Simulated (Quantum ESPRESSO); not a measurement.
# TaAl3 (I4/mmm) in Quantum ESPRESSO: a series of runs

Runs on TaAl3. Level: LDA. Tasks: single point, equation of state.

Everything below comes from runs of Quantum ESPRESSO 7.5. Logs are shortened: lines on timing, memory, paths and dates and some standing lists are left out, and cuts for length are marked.

## Step 1: Starting point

The structure is tetragonal, space group I4/mmm (No. 139). The conventional cell has a = 3.841 Å, b = 3.841 Å, c = 8.540 Å, α = 90.00°, β = 90.00°, γ = 90.00°. Ta (site symmetry 4/mmm) is surrounded by 12 Al at 2.72 to 2.87 Å. Around Al (site symmetry -4m2) lie 8 Al at 2.72 to 2.87 Å and 4 Ta at 2.87 Å. Al (site symmetry 4/mmm) has 4 Ta at 2.72 Å and 8 Al at 2.87 Å as nearest neighbours.

## Step 2: Single point, LDA, 14.81 Å³/atom

pw.in

```
&CONTROL
  calculation = 'scf'
  prefix = 'pwscf'
  outdir = './tmp'
  pseudo_dir = './pseudo'
  tprnfor = .true.
  tstress = .true.
  disk_io = 'nowf'
/
&SYSTEM
  ibrav = 0
  nat = 4
  ntyp = 2
  ecutwfc = 56
  ecutrho = 448
  nbnd = 18
  occupations = 'smearing'
  smearing = 'fd'
  degauss = 0.00367493
/
&ELECTRONS
  conv_thr = 8d-10
  electron_maxstep = 120
  mixing_beta = 0.5
/
ATOMIC_SPECIES
Ta   180.9479 ta_lda_v1.uspp.F.UPF
Al    26.9815 al_lda_v1.uspp.F.UPF
CELL_PARAMETERS angstrom
  -1.8813930804    1.8813930804    4.1829306428
   1.8813930804   -1.8813930804    4.1829306428
   1.8813930804    1.8813930804   -4.1829306428
ATOMIC_POSITIONS crystal
Ta     0.5000000000    0.5000000000    0.0000000000
Al     0.2500000000    0.7500000000    0.5000000000
Al     0.7500000000    0.2500000000    0.5000000000
Al     0.0000000000    0.0000000000    0.0000000000
K_POINTS automatic
10 10 10 0 0 0
```

Potentials or basis: GBRV 1.5 LDA.

Run with:

```bash
$ OMP_NUM_THREADS=1 mpirun -n 2 pw.x -nk 2 -in pw.in > pw.out
```

pw.out:

```text
This program is part of the open-source Quantum ESPRESSO suite
     for quantum simulation of materials; please cite
         "P. Giannozzi et al., J. Phys.:Condens. Matter 21 395502 (2009);
         "P. Giannozzi et al., J. Phys.:Condens. Matter 29 465901 (2017);
         "P. Giannozzi et al., J. Chem. Phys. 152 154105 (2020);
     in publications or presentations arising from this work. More details at

     Message from routine setup:
     using ibrav=0 with symmetry is DISCOURAGED, use correct ibrav instead

     K-points division:     npool     =       2
     Subspace diagonalization in iterative solution of the eigenvalue problem:
     a serial algorithm will be used

     G-vector sticks info
     --------------------
     sticks:   dense  smooth     PW     G-vecs:    dense   smooth      PW
     Sum        2837    1415    489                64089    22609    4563

     Using Slab Decomposition

     bravais-lattice index     =            0
     lattice parameter (alat)  =       9.3682  a.u.
     unit-cell volume          =     399.6652 (a.u.)^3
     number of atoms/cell      =            4
     number of atomic types    =            2
     number of electrons       =        22.00
     number of Kohn-Sham states=           18
     kinetic-energy cutoff     =      56.0000  Ry
     charge density cutoff     =     448.0000  Ry
     scf convergence threshold =      8.0E-10
     mixing beta               =       0.5000
     number of iterations used =            8  plain     mixing
     Exchange-correlation= SLA  PZ   NOGX NOGC
                           (   1   1   0   0   0   0   0)

     celldm(1)=   9.368200  celldm(2)=   0.000000  celldm(3)=   0.000000
     celldm(4)=   0.000000  celldm(5)=   0.000000  celldm(6)=   0.000000

     crystal axes: (cart. coord. in units of alat)
               a(1) = (  -0.379509   0.379509   0.843769 )
               a(2) = (   0.379509  -0.379509   0.843769 )
               a(3) = (   0.379509   0.379509  -0.843769 )

     reciprocal axes: (cart. coord. in units 2 pi/alat)
               b(1) = ( -0.000000  1.317491  0.592579 )
               b(2) = (  1.317491 -0.000000  0.592579 )
               b(3) = (  1.317491  1.317491  0.000000 )

     PseudoPot. # 1 for Ta read from file:
     ta_lda_v1.uspp.F.UPF
     Pseudo is Ultrasoft + core correction, Zval = 13.0
     Generated by new atomic code, or converted to UPF format
     Using radial grid of  921 points,  7 beta functions with:
                l(1) =   0
                l(2) =   0
                l(3) =   1
                l(4) =   1
                l(5) =   2
                l(6) =   2
                l(7) =   3
     Q(r) pseudized with  6 coefficients,  rinner =    1.300   1.300   1.300
                                                       1.300   1.300   1.300
                                                       1.300

     PseudoPot. # 2 for Al read from file:
     al_lda_v1.uspp.F.UPF
     Pseudo is Ultrasoft + core correction, Zval =  3.0
     Generated by new atomic code, or converted to UPF format
     Using radial grid of  893 points,  3 beta functions with:
                l(1) =   0
                l(2) =   1
                l(3) =   2
     Q(r) pseudized with  8 coefficients,  rinner =    0.900   0.900   0.900
                                                       0.900   0.900

     atomic species   valence    mass     pseudopotential
     Ta               13.00   180.94790     Ta( 1.00)
     Al                3.00    26.98150     Al( 1.00)

     16 Sym. Ops., with inversion, found

   Cartesian axes

     site n.     atom                  positions (alat units)
         1        Ta     tau(   1) = (   0.0000000   0.0000000   0.8437687  )
         2        Al     tau(   2) = (   0.3795092  -0.0000000   0.4218843  )
         3        Al     tau(   3) = (   0.0000000   0.3795092   0.4218843  )
         4        Al     tau(   4) = (   0.0000000   0.0000000   0.0000000  )

     number of k points=   102  Fermi-Dirac smearing, width (Ry)=  0.0037

     Number of k-points >= 100: set verbosity='high' to print them.

     Dense  grid:    64089 G-vectors     FFT dimensions: (  64,  64,  64)

     Smooth grid:    22609 G-vectors     FFT dimensions: (  45,  45,  45)

     Initial potential from superposition of free atoms

     starting charge      21.9925, renormalised to      22.0000

     negative rho (up, down):  9.110E-02 0.000E+00
     Starting wfcs are   25 randomized atomic wfcs

     Self-consistent Calculation

     iteration #  1     ecut=    56.00 Ry     beta= 0.50
     Davidson diagonalization with overlap
     ethr =  1.00E-02,  avg # of iterations =  3.8

     Threshold (ethr) on eigenvalues was too large:
     Diagonalizing with lowered threshold

     Davidson diagonalization with overlap
     ethr =  2.10E-04,  avg # of iterations =  3.0

     negative rho (up, down):  9.380E-02 0.000E+00

     total energy              =    -161.95045712 Ry
     estimated scf accuracy    <       0.04739243 Ry

     iteration #  2     ecut=    56.00 Ry     beta= 0.50
     Davidson diagonalization with overlap
     ethr =  2.15E-04,  avg # of iterations =  1.1

     negative rho (up, down):  9.550E-02 0.000E+00

     total energy              =    -161.94973388 Ry
     estimated scf accuracy    <       0.00892593 Ry

     iteration #  3     ecut=    56.00 Ry     beta= 0.50
     Davidson diagonalization with overlap
     ethr =  4.06E-05,  avg # of iterations =  3.5

     negative rho (up, down):  9.625E-02 0.000E+00

     total energy              =    -161.95024278 Ry
     estimated scf accuracy    <       0.00331050 Ry

     iteration #  4     ecut=    56.00 Ry     beta= 0.50
     Davidson diagonalization with overlap
     ethr =  1.50E-05,  avg # of iterations =  2.5

     negative rho (up, down):  9.659E-02 0.000E+00

     total energy              =    -161.95077382 Ry
     estimated scf accuracy    <       0.00008580 Ry

     iteration #  5     ecut=    56.00 Ry     beta= 0.50
     Davidson diagonalization with overlap
     ethr =  3.90E-07,  avg # of iterations =  3.4

     negative rho (up, down):  9.661E-02 0.000E+00

     total energy              =    -161.95078805 Ry
     estimated scf accuracy    <       0.00000498 Ry

     iteration #  6     ecut=    56.00 Ry     beta= 0.50
     Davidson diagonalization with overlap
     ethr =  2.27E-08,  avg # of iterations =  1.7

     negative rho (up, down):  9.661E-02 0.000E+00

     total energy              =    -161.95078846 Ry
     estimated scf accuracy    <       0.00000033 Ry

     iteration #  7     ecut=    56.00 Ry     beta= 0.50
     Davidson diagonalization with overlap
     ethr =  1.48E-09,  avg # of iterations =  2.4

     negative rho (up, down):  9.661E-02 0.000E+00

     total energy              =    -161.95078857 Ry
     estimated scf accuracy    <       0.00000020 Ry

     iteration #  8     ecut=    56.00 Ry     beta= 0.50
     Davidson diagonalization with overlap
     ethr =  9.16E-10,  avg # of iterations =  1.7

     negative rho (up, down):  9.661E-02 0.000E+00

     total energy              =    -161.95078859 Ry
     estimated scf accuracy    <          4.6E-09 Ry

     iteration #  9     ecut=    56.00 Ry     beta= 0.50
     Davidson diagonalization with overlap
     ethr =  2.08E-11,  avg # of iterations =  2.3

     negative rho (up, down):  9.661E-02 0.000E+00

     End of self-consistent calculation

     Number of k-points >= 100: set verbosity='high' to print the bands.

     the Fermi energy is    12.3455 ev

!    total energy              =    -161.95078859 Ry
     estimated scf accuracy    <          3.3E-11 Ry
     smearing contrib. (-TS)   =      -0.00038456 Ry
     internal energy E=F+TS    =    -161.95040404 Ry

     The total energy is F=E-TS. E is the sum of the following terms:
     one-electron contribution =     -35.91581708 Ry
     hartree contribution      =      27.39288983 Ry
     xc contribution           =     -55.11202625 Ry
     ewald contribution        =     -98.31545054 Ry

     convergence has been achieved in   9 iterations

     negative rho (up, down):  9.661E-02 0.000E+00

     Forces acting on atoms (cartesian axes, Ry/au):

     atom    1 type  1   force =     0.00000000    0.00000000    0.00000000
     atom    2 type  2   force =     0.00000000    0.00000000   -0.00000000
     atom    3 type  2   force =     0.00000000    0.00000000    0.00000000
     atom    4 type  2   force =     0.00000000    0.00000000    0.00000000

     Total force =     0.000000     Total SCF correction =     0.000000

     Computing stress (Cartesian axis) and pressure

     negative rho (up, down):  9.661E-02 0.000E+00
          total   stress  (Ry/bohr**3)                   (kbar)     P=       39.70
   0.00027059   0.00000000  -0.00000000           39.80        0.00       -0.00
   0.00000000   0.00027059   0.00000000            0.00       39.80        0.00
  -0.00000000   0.00000000   0.00026840           -0.00        0.00       39.48

=------------------------------------------------------------------------------=
   JOB DONE.
=------------------------------------------------------------------------------=
```

Run time: 76 s. Hardware: 2 MPI ranks of Arm Neoverse V1, shared host; peak memory 0.62 GiB.

Results:

```
Free energy            : -2203.4527 eV
Pressure               : 4.0 GPa
Band gap on the k mesh : none (metal or under the smearing width)
```

## Step 3: Single point, LDA, 15.12 Å³/atom

Edit pw.in of step 2 so:

```diff
@@ -29,5 +29,5 @@
 CELL_PARAMETERS angstrom
-  -1.8813930804    1.8813930804    4.1829306428
-   1.8813930804   -1.8813930804    4.1829306428
-   1.8813930804    1.8813930804   -4.1829306428
+  -1.8946427640    1.8946427640    4.2123888714
+   1.8946427640   -1.8946427640    4.2123888714
+   1.8946427640    1.8946427640   -4.2123888714
 ATOMIC_POSITIONS crystal
```

Potentials or basis: GBRV 1.5 LDA.

Run with:

```bash
$ OMP_NUM_THREADS=1 mpirun -n 2 pw.x -nk 2 -in pw.in > pw.out
```

It took 78 s on 2 MPI ranks of Arm Neoverse V1, shared host; peak memory 0.64 GiB.

It converged, with:

* Free energy: -2203.4711 eV
* Pressure: 0.7 GPa
* Band gap on the k mesh: none (metal or under the smearing width)

## Step 4: Single point, LDA, 15.44 Å³/atom

Edit pw.in of step 3 so:

```diff
@@ -29,5 +29,5 @@
 CELL_PARAMETERS angstrom
-  -1.8946427640    1.8946427640    4.2123888714
-   1.8946427640   -1.8946427640    4.2123888714
-   1.8946427640    1.8946427640   -4.2123888714
+  -1.9077096787    1.9077096787    4.2414407472
+   1.9077096787   -1.9077096787    4.2414407472
+   1.9077096787    1.9077096787   -4.2414407472
 ATOMIC_POSITIONS crystal
```

Run with:

```bash
$ OMP_NUM_THREADS=1 mpirun -n 2 pw.x -nk 2 -in pw.in > pw.out
```

Wall time 79 s (2 MPI ranks of Arm Neoverse V1, shared host); peak memory 0.64 GiB.

Results (log left out):

```yaml
Free_energy: -2203.4653 eV
Pressure: -2.2 GPa
Band_gap_on_the_k_mesh: none (metal or under the smearing width)
```

## Step 5: Single point, LDA, 15.75 Å³/atom

Edit pw.in of step 4 so:

```diff
@@ -29,5 +29,5 @@
 CELL_PARAMETERS angstrom
-  -1.9077096787    1.9077096787    4.2414407472
-   1.9077096787   -1.9077096787    4.2414407472
-   1.9077096787    1.9077096787   -4.2414407472
+  -1.9206000000    1.9206000000    4.2701000000
+   1.9206000000   -1.9206000000    4.2701000000
+   1.9206000000    1.9206000000   -4.2701000000
 ATOMIC_POSITIONS crystal
```

Run with:

```bash
$ OMP_NUM_THREADS=1 mpirun -n 2 pw.x -nk 2 -in pw.in > pw.out
```

Run time: 79 s. Hardware: 2 MPI ranks of Arm Neoverse V1, shared host; peak memory 0.66 GiB.

Results (log left out):

| Item | Value |
| --- | --- |
| Free energy | -2203.4376 eV |
| Pressure | -4.8 GPa |
| Band gap on the k mesh | none (metal or under the smearing width) |

## Step 6: Single point, LDA, 16.07 Å³/atom

Edit pw.in of step 5 so:

```diff
@@ -29,5 +29,5 @@
 CELL_PARAMETERS angstrom
-  -1.9206000000    1.9206000000    4.2701000000
-   1.9206000000   -1.9206000000    4.2701000000
-   1.9206000000    1.9206000000   -4.2701000000
+  -1.9333195760    1.9333195760    4.2983796321
+   1.9333195760   -1.9333195760    4.2983796321
+   1.9333195760    1.9333195760   -4.2983796321
 ATOMIC_POSITIONS crystal
```

Potentials or basis: GBRV 1.5 LDA.

Run with:

```bash
$ OMP_NUM_THREADS=1 mpirun -n 2 pw.x -nk 2 -in pw.in > pw.out
```

Wall time 79 s (2 MPI ranks of Arm Neoverse V1, shared host); peak memory 0.68 GiB.

The run converged. Its results:

```yaml
Free_energy: -2203.3902 eV
Pressure: -7.2 GPa
Band_gap_on_the_k_mesh: none (metal or under the smearing width)
```

## Step 7: Single point, LDA, 16.38 Å³/atom

Edit pw.in of step 6 so:

```diff
@@ -29,5 +29,5 @@
 CELL_PARAMETERS angstrom
-  -1.9333195760    1.9333195760    4.2983796321
-   1.9333195760   -1.9333195760    4.2983796321
-   1.9333195760    1.9333195760   -4.2983796321
+  -1.9458739510    1.9458739510    4.3262919703
+   1.9458739510   -1.9458739510    4.3262919703
+   1.9458739510    1.9458739510   -4.3262919703
 ATOMIC_POSITIONS crystal
```

Run with:

```bash
$ OMP_NUM_THREADS=1 mpirun -n 2 pw.x -nk 2 -in pw.in > pw.out
```

It took 83 s on 2 MPI ranks of Arm Neoverse V1, shared host; peak memory 0.7 GiB.

Results (log left out):

- Free energy: -2203.3252 eV
- Pressure: -9.3 GPa
- Band gap on the k mesh: none (metal or under the smearing width)

## Step 8: Single point, LDA, 16.70 Å³/atom

Edit pw.in of step 7 so:

```diff
@@ -29,5 +29,5 @@
 CELL_PARAMETERS angstrom
-  -1.9458739510    1.9458739510    4.3262919703
-   1.9458739510   -1.9458739510    4.3262919703
-   1.9458739510    1.9458739510   -4.3262919703
+  -1.9582683867    1.9582683867    4.3538487130
+   1.9582683867   -1.9582683867    4.3538487130
+   1.9582683867    1.9582683867   -4.3538487130
 ATOMIC_POSITIONS crystal
```

Run with:

```bash
$ OMP_NUM_THREADS=1 mpirun -n 2 pw.x -nk 2 -in pw.in > pw.out
```

Run time: 76 s. Hardware: 2 MPI ranks of Arm Neoverse V1, shared host; peak memory 0.7 GiB.

Results (log left out):

- Free energy: -2203.2444 eV
- Pressure: -11.2 GPa
- Band gap on the k mesh: none (metal or under the smearing width)

## Step 9: Equation of state, LDA

Potentials or basis: GBRV 1.5 LDA.

This step only gathers the single runs of the series.

What came out:

- Equilibrium volume: 15.20 Å³/atom
- Bulk modulus at fixed shape and positions: 145 GPa
- Pressure derivative of the bulk modulus: 4.1

Energy against volume, from the lowest point:
| volume (Å³/atom) | energy (meV/atom) |
| --- | --- |
| 14.806 | 4.60 |
| 15.121 | 0.00 |
| 15.436 | 1.46 |
| 15.751 | 8.37 |
| 16.066 | 20.22 |
| 16.381 | 36.47 |
| 16.696 | 56.69 |

Caveat: the cell was scaled at fixed shape and fractional positions, which overstates the stiffness of a crystal with free parameters, most of all of layers and chains.
